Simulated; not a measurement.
Ta2O5: do the settings matter for the field gradients?

This input was run with an electronic-structure code:

```yaml
crystal:
  lattice:
    - [6.2273640003, 0.0, 0.0]
    - [0.0, 3.875383, 0.0]
    - [-0.0001327687, 0.0, 7.4248739991]
  atoms:
    - { symbol: Ta, position: [0.002232, 0.0, 0.000283] }
    - { symbol: Ta, position: [0.002759, 0.0, 0.50068] }
    - { symbol: Ta, position: [0.534189, 0.0, 0.250328] }
    - { symbol: Ta, position: [0.470802, 0.0, 0.750313] }
    - { symbol: O, position: [0.008574, 0.5, 0.001155] }
    - { symbol: O, position: [0.008883, 0.5, 0.499089] }
    - { symbol: O, position: [0.56989, 0.5, 0.250488] }
    - { symbol: O, position: [0.441352, 0.5, 0.750515] }
    - { symbol: O, position: [0.318765, 0.0, 0.063494] }
    - { symbol: O, position: [0.880461, 0.0, 0.250437] }
    - { symbol: O, position: [0.695155, 0.0, 0.568296] }
    - { symbol: O, position: [0.320253, 0.0, 0.438689] }
    - { symbol: O, position: [0.127957, 0.0, 0.750441] }
    - { symbol: O, position: [0.693729, 0.0, 0.933793] }
kpoints:
  mp_grid: { grid: [4, 6, 4] }
scf:
  occupations: { method: fermi_dirac, width: 0.02 }
  convergence: { dr2_threshold: 1.0e-06 }
hamiltonian:
  xc: lda
  pseudopotentials: { kind: paw, frozen_core: stored }
output:
  forces: true
  stress: true
  populations: true
  efg: { quadrupole_moments_barn: { Ta: 3.17, O: -0.02558 } }
```

It converged. Of its output the block on the nuclei alone is shown, without the SCF iterations, energies, forces and stress (one atom of each set):

```
--- PAW observables at the nuclei: V_zz in 10²¹ V/m², potentials from the cell's mean, atoms counted from 1 ---
  atom   1  Ta V_zz =   -32.810072   η = 0.8198   by run symmetry: allowed   C_q = -2514.9005 MHz
            electrostatic potential = -14487.056469 V   contact ρ = none
  atom   2  Ta V_zz =   -32.830808   η = 0.8172   by run symmetry: allowed   C_q = -2516.4899 MHz
            electrostatic potential = -14487.057207 V   contact ρ = none
  atom   3  Ta V_zz =   -47.545443   η = 0.7241   by run symmetry: allowed   C_q = -3644.3705 MHz
            electrostatic potential = -14486.519288 V   contact ρ = none
  atom   4  Ta V_zz =   -47.563392   η = 0.8918   by run symmetry: allowed   C_q = -3645.7463 MHz
            electrostatic potential = -14486.466461 V   contact ρ = none
  atom   5  O  V_zz =    -1.070520   η = 0.7126   by run symmetry: allowed   C_q = +0.6621 MHz
            electrostatic potential = -626.113596 V   contact ρ = none
  atom   6  O  V_zz =    -1.066485   η = 0.7093   by run symmetry: allowed   C_q = +0.6596 MHz
            electrostatic potential = -626.113180 V   contact ρ = none
  atom   7  O  V_zz =    -2.277140   η = 0.3663   by run symmetry: allowed   C_q = +1.4085 MHz
            electrostatic potential = -625.799321 V   contact ρ = none
  atom   8  O  V_zz =    -2.086702   η = 0.0394   by run symmetry: allowed   C_q = +1.2907 MHz
            electrostatic potential = -625.775742 V   contact ρ = none
  atom   9  O  V_zz =    -4.557065   η = 0.6151   by run symmetry: allowed   C_q = +2.8186 MHz
            electrostatic potential = -625.182111 V   contact ρ = none
  atom  10  O  V_zz =    -5.981194   η = 0.6225   by run symmetry: allowed   C_q = +3.6995 MHz
            electrostatic potential = -625.085842 V   contact ρ = none
  atom  11  O  V_zz =    -4.190777   η = 0.7090   by run symmetry: allowed   C_q = +2.5921 MHz
            electrostatic potential = -625.183107 V   contact ρ = none
  atom  12  O  V_zz =    -4.579724   η = 0.6225   by run symmetry: allowed   C_q = +2.8327 MHz
            electrostatic potential = -625.182200 V   contact ρ = none
  atom  13  O  V_zz =    -5.860766   η = 0.6311   by run symmetry: allowed   C_q = +3.6250 MHz
            electrostatic potential = -625.100210 V   contact ρ = none
  atom  14  O  V_zz =    -4.211324   η = 0.7119   by run symmetry: allowed   C_q = +2.6048 MHz
            electrostatic potential = -625.184688 V   contact ρ = none
```

Problem. Can these gradients be trusted, and how do they compare with a run on standard settings?

Solution. As results of these settings, within the limits told below. Against the standard input the change is `scf.convergence.dr2_threshold`: not typed → 1e-06; `hamiltonian.xc`: pbe → lda. A site carries the number of its first atom; V_zz in 10²¹ V/m².

| site | V_zz standard | η standard | V_zz here | η here |
| --- | --- | --- | --- | --- |
| Ta1 | -32.0 | 0.85 | -32.8 | 0.82 |
| Ta2 | -32.0 | 0.85 | -32.8 | 0.82 |
| Ta3 | -46.6 | 0.74 | -47.5 | 0.72 |
| Ta4 | -46.5 | 0.91 | -47.6 | 0.89 |
| O5 | -1.33 | 0.06 | -1.07 | 0.71 |
| O6 | -1.33 | 0.06 | -1.07 | 0.71 |
| O7 | -2.49 | 0.61 | -2.28 | 0.37 |
| O8 | -2.30 | 0.34 | -2.09 | 0.04 |
| O9 | -4.76 | 0.65 | -4.56 | 0.62 |
| O10 | -6.23 | 0.56 | -5.98 | 0.62 |
| O11 | -4.39 | 0.76 | -4.19 | 0.71 |
| O14 | -4.41 | 0.76 | -4.21 | 0.71 |

The largest change of V_zz is on Ta4, from -46.5 to -47.6. In per cent, |V_zz| changes by +2 to +3 on Ta, -20 to -4 on O (all sites that start above 0.5). Where |V_zz| stays above 0.1, η moves most on O6, from 0.06 to 0.71. The table leaves out 2 of the 14 sites, with |V_zz| up to 6.12; their tensors move by 0.33 at most along any direction. The statements above cover all sites. Its pressure is -12 GPa, against -1 GPa in the reference run. SCF iterations: 9 and 8. New warnings: force scf threshold loose, pseudo functional mismatch, stress scf threshold loose.

On the reference run: Without spin–orbit coupling the gradients at and beside Ta can be off by some per cent, at some sites by more.

Run times: of two timed runs behind this (inputs of 14 atoms), the shorter took 37 s of wall time and the longer 50 s, on one thread of Intel Xeon Platinum 8488C (Sapphire Rapids). Launch command: `dft run input.yaml --threads 1 --pin off --max-ram 3072MiB --backend cpu --events-out ev --progress --plain --runs-dir out`. The hosts were shared with other jobs. The program was a development build.
